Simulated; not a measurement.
This session for a comparison of functionals at one structure of TiBe2, space group Fd-3m with the DFT code, driven from Python holds a mistake.

Notebook, run cell by cell (the value of a cell's last expression is shown):

**Cell 1**
```python
import dft as az
from tabulate import tabulate
```

**Cell 2**
```python
SIGMA = 0.1
ECUT = 35
MAX_SCF = 55
```

**Cell 3**
```python
lattice = az.Lattice.of(
    (0.0, 3.21886, 3.21886),
    (3.21886, 0.0, 3.21886),
    (3.21886, 3.21886, 0.0),
)
sites = [
    ("Ti", (0.25, 0.25, 0.25)),
    ("Ti", (0.0, 0.0, 0.0)),
    ("Be", (0.625, 0.125, 0.625)),
    ("Be", (0.625, 0.625, 0.125)),
    ("Be", (0.125, 0.625, 0.625)),
    ("Be", (0.625, 0.625, 0.625)),
]
tibe2 = az.Crystal(lattice=lattice)
for symbol, position in sites:
    tibe2 = tibe2.atom(symbol, position)
```

**Cell 4**
```python
base = tibe2.calculation()
base = base.kpoints(7, center="gamma")
base = base.occupations(az.OccupationsMethod.FERMI_DIRAC, width=SIGMA)
base = base.basis(ECUT)
base = base.scf(max_iterations=MAX_SCF)
base = base.stress()
```

**Cell 5**
```python
rows = []
for value in ["pbesol", "lda", "blyp"]:
    data = base.functional(value).run().report
    rows.append((value, data["free_energy_ev"] / len(data["lattice"]["sites"]), data["n_iterations"], sum(data["stress_gpa"][i][i] for i in range(3)) / 3, data["n_kpoints"]))
```
Output:
```text
DeckWarning: basis.ecutwfc = 35 eV is below the records' recommended 420 eV, and the density's cutoff is lower with it unless basis.ecutrho_ratio is high enough to keep the records' density cutoff: compare with a run at a higher cutoff
DeckWarning: basis.ecutrho_ratio 4 (ecutrho = 140 eV, dense FFT grid 9×9×9): the grid does not resolve the core-correction charge of Ti (measure 1.37 e/Å^2.5), Be (1.06); warned from 0.08. The energy and each atom's force then go with where the atoms sit on the grid: on a 12-atom cubic HfO2 cell under PBE a rigid shift of all atoms moved the force on Hf by 0.18 eV/Å at 0.48, by 0.036 at 0.24 and [...]
```

**Cell 6**
```python
print(tabulate(rows, headers=["functional", "F/atom (eV)", "iterations", "P (GPa)", "k-points"], floatfmt=".4f", tablefmt="github"))
```
Output:
```text
| functional   |   F/atom (eV) |   iterations |    P (GPa) |   k-points |
|--------------|---------------|--------------|------------|------------|
| pbesol       |     -743.1225 |            7 | -1237.0563 |         20 |
| lda          |     -733.2276 |            7 | -1243.7956 |         20 |
| blyp         |     -754.1143 |            9 | -1234.5929 |         20 |
```

No error stopped it. What is wrong with the input all the same?

The fault: a cutoff meant in rydberg is read as eV, so the basis is far too small. The change:

```diff
--- before
+++ after
@@
 SIGMA = 0.1
-ECUT = 35
 MAX_SCF = 55
@@
 base = base.occupations(az.OccupationsMethod.FERMI_DIRAC, width=SIGMA)
-base = base.basis(ECUT)
+base = base.basis(34 * az.Ry)
 base = base.scf(max_iterations=MAX_SCF)
```

Notebook, run cell by cell (the value of a cell's last expression is shown):

(earlier cells as before)

```python
SIGMA = 0.1
MAX_SCF = 55
```

```python
lattice = az.Lattice.of(
    (0.0, 3.21886, 3.21886),
    (3.21886, 0.0, 3.21886),
    (3.21886, 3.21886, 0.0),
)
sites = [
    ("Ti", (0.25, 0.25, 0.25)),
    ("Ti", (0.0, 0.0, 0.0)),
    ("Be", (0.625, 0.125, 0.625)),
    ("Be", (0.625, 0.625, 0.125)),
    ("Be", (0.125, 0.625, 0.625)),
    ("Be", (0.625, 0.625, 0.625)),
]
tibe2 = az.Crystal(lattice=lattice)
for symbol, position in sites:
    tibe2 = tibe2.atom(symbol, position)
```

```python
base = tibe2.calculation()
base = base.kpoints(7, center="gamma")
base = base.occupations(az.OccupationsMethod.FERMI_DIRAC, width=SIGMA)
base = base.basis(34 * az.Ry)
base = base.scf(max_iterations=MAX_SCF)
base = base.stress()
```

```python
rows = []
for value in ["pbesol", "lda", "blyp"]:
    data = base.functional(value).run().report
    rows.append((value, data["free_energy_ev"] / len(data["lattice"]["sites"]), data["n_iterations"], sum(data["stress_gpa"][i][i] for i in range(3)) / 3, data["n_kpoints"]))
```

```python
print(tabulate(rows, headers=["functional", "F/atom (eV)", "iterations", "P (GPa)", "k-points"], floatfmt=".4f", tablefmt="github"))
```

    | functional   |   F/atom (eV) |   iterations |   P (GPa) |   k-points |
    |--------------|---------------|--------------|-----------|------------|
    | pbesol       |     -885.0529 |            6 |   -3.6388 |         20 |
    | lda          |     -875.7548 |            6 |   -7.8449 |         20 |
    | blyp         |     -897.3840 |            7 |    0.7634 |         20 |

Caveats:
- Spin is left out of this run.
- BLYP can be off by several per cent in the lattices of metals, and by several GPa in the pressure at a fixed cell.
- The mesh is modest for a metal, so energies can be off by several to tens of meV an atom and pressures by half a GPa or more; differences at equal mesh fare better.
- Pressure is positive in compression.
- This cell is a computed structure, which may not be the phase found in nature.
- Total energies of different functionals can't be compared; pressures, moments and gaps at this one structure can.
- Wall time of the script: 6.3 s on 1 thread of Arm Neoverse V2, with other jobs on the host, peak memory 0.4 GiB.
